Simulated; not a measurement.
The system is ZrO2.

```
Zr O
1.0
     5.26000    0.00000    0.00000
     0.00000    5.06800    0.00000
     0.00000    0.00000    5.07700
Zr O
4 8
Direct
  0.53000 0.73300 0.25000
  0.47000 0.26700 0.75000
  0.03000 0.26700 0.25000
  0.97000 0.73300 0.75000
  0.72900 0.46300 0.50000
  0.27100 0.53700 0.00000
  0.22900 0.53700 0.50000
  0.77100 0.46300 0.00000
  0.86100 0.93200 0.39400
  0.13900 0.06800 0.89400
  0.36100 0.06800 0.39400
  0.63900 0.93200 0.89400
```

Measurements of this composition are mostly on another form, of space group No. 14.

Base run:

```yaml
Program: an electronic-structure code
Functional: PBE
Potentials_or_basis: built-in PAW
Cutoff: 500 eV
Density_cutoff: 2000 eV
k_mesh: 5 × 5 × 5
Occupations: fermi-dirac, width 0.05 eV
Spin: no spin polarisation
```

Its results: band gap on the k mesh 3.89 eV, indirect (least direct gap 4.08 eV); pressure 6.2 GPa; largest force 0.237 eV/Å.

Task: The run is repeated on the same cell with these changes: cutoff from 500 eV to 420 eV (not typed: the program's choice for these potentials); hubbard terms from none to Zr d U = 1 eV; hubbard projectors from none to ortho-atomic (the default). What comes out?

Result: Band gap on the k mesh 4.05 eV, indirect (least direct gap 4.25 eV); pressure 7.3 GPa; largest force 0.223 eV/Å.

Caveats: odd divisions of the mesh miss points on the zone boundary, where band edges often lie, so the gap on the mesh can be too wide (some runs).

Wall-clock times with 12 atoms in the input: PBE single point, 6.1 s; PBE+U band structure, 50 s. They ran on 4 threads of Arm Neoverse V2. Launch command: `dft run input.yaml --threads 4 --pin off --max-ram 11264MiB --backend cpu --events-out ev --progress --plain --runs-dir out`. This isn't a like-for-like benchmark. The hosts were shared, so the times are rough. The program was a development build.
